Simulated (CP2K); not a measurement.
A run of CP2K 2026.2 is set up as follows.

gan_scf.inp

```
&GLOBAL
  PROJECT gan_scf
  RUN_TYPE ENERGY_FORCE
  PRINT_LEVEL LOW
&END GLOBAL
&FORCE_EVAL
  METHOD QS
  STRESS_TENSOR ANALYTICAL
  &DFT
    BASIS_SET_FILE_NAME BASIS_MOLOPT_UZH
    POTENTIAL_FILE_NAME POTENTIAL_UZH
    &MGRID
      CUTOFF 450
      REL_CUTOFF 60
      NGRIDS 4
    &END MGRID
    &QS
      METHOD GPW
      EPS_DEFAULT 1.0E-9
    &END QS
    &KPOINTS
      SCHEME MONKHORST-PACK 11 11 11
      GAMMA_CENTERED T
      SYMMETRY T
      SYMMETRY_BACKEND SPGLIB
    &END KPOINTS
    &SCF
      SCF_GUESS ATOMIC
      EPS_SCF 1.0E-6
      MAX_SCF 100
      ADDED_MOS 10
      CHOLESKY OFF
      EPS_EIGVAL 1.0E-7
      &DIAGONALIZATION ON
        ALGORITHM STANDARD
      &END DIAGONALIZATION
      &MIXING ON
        METHOD BROYDEN_MIXING
        ALPHA 0.4
        BETA 1.5
        NBUFFER 8
      &END MIXING
      &SMEAR ON
        METHOD FERMI_DIRAC
        ELECTRONIC_TEMPERATURE 580.23
      &END SMEAR
    &END SCF
    &XC
      &XC_FUNCTIONAL PBE
      &END XC_FUNCTIONAL
    &END XC
    &PRINT
      &KPOINTS ON
      &END KPOINTS
      &MULLIKEN ON
      &END MULLIKEN
      &MO ON
        ENERGIES T
        OCCUPATION_NUMBERS T
        &EACH
          QS_SCF 0
        &END EACH
        ADD_LAST NUMERIC
      &END MO
      &E_DENSITY_CUBE ON
        STRIDE 1
      &END E_DENSITY_CUBE
      &V_HARTREE_CUBE ON
        STRIDE 1
      &END V_HARTREE_CUBE
      &ELF_CUBE ON
        STRIDE 1
      &END ELF_CUBE
    &END PRINT
  &END DFT
  &SUBSYS
    &CELL
      ABC 3.0196782959 3.0196782959 3.0196782959
      ALPHA_BETA_GAMMA 60.0000000005 60.0000000008 60.0000000008
      PERIODIC XYZ
    &END CELL
    &COORD
      SCALED
      Ga  0.0044860000 0.0010480000 -0.0059310000
      N   0.4975860000 0.4901170000 0.5041180000
    &END COORD
    &KIND Ga
      BASIS_SET TZVP-MOLOPT-PBE-GTH-q13
      POTENTIAL GTH-PBE-q13
    &END KIND
    &KIND N
      BASIS_SET TZVP-MOLOPT-PBE-GTH-q5
      POTENTIAL GTH-PBE-q5
    &END KIND
    &PRINT
      &ATOMIC_COORDINATES ON
      &END ATOMIC_COORDINATES
      &CELL ON
      &END CELL
    &END PRINT
  &END SUBSYS
  &PRINT
    &FORCES ON
    &END FORCES
    &STRESS_TENSOR ON
    &END STRESS_TENSOR
  &END PRINT
&END FORCE_EVAL
```

Potentials or basis: POTENTIAL_UZH Ga GTH-PBE-q13, N GTH-PBE-q5; TZVP-MOLOPT-PBE-GTH basis.

Launch:

```console
$ OMP_NUM_THREADS=1 cp2k.psmp -i gan_scf.inp -o gan_scf.out
```

Task: What does it give for the Mulliken charges?

Result: Ga +1.69; N -1.69 e.

Task: Predict the pressure.

Result: 2.6 GPa.

Task: Estimate the band gap on the k mesh.

Result: 0.47 eV, indirect (least direct gap 2.37 eV).

Stress tensor (GPa, compression positive):
```
 2.73  0.23 -0.20
 0.23  2.37 -0.11
-0.20 -0.11  2.58
```

Caveat: the magnetic or orbital state may not be the lowest; an odd mesh through Γ misses points on the zone boundary, where band edges often lie; the basis of atomic orbitals isn't converged, which shifts pressures, moduli and gaps.

Time and hardware: the PBE single point behind this (2 atoms in its input) took 2.6 min of wall time on one thread of Arm Neoverse V2. The host was shared, so the time is rough.
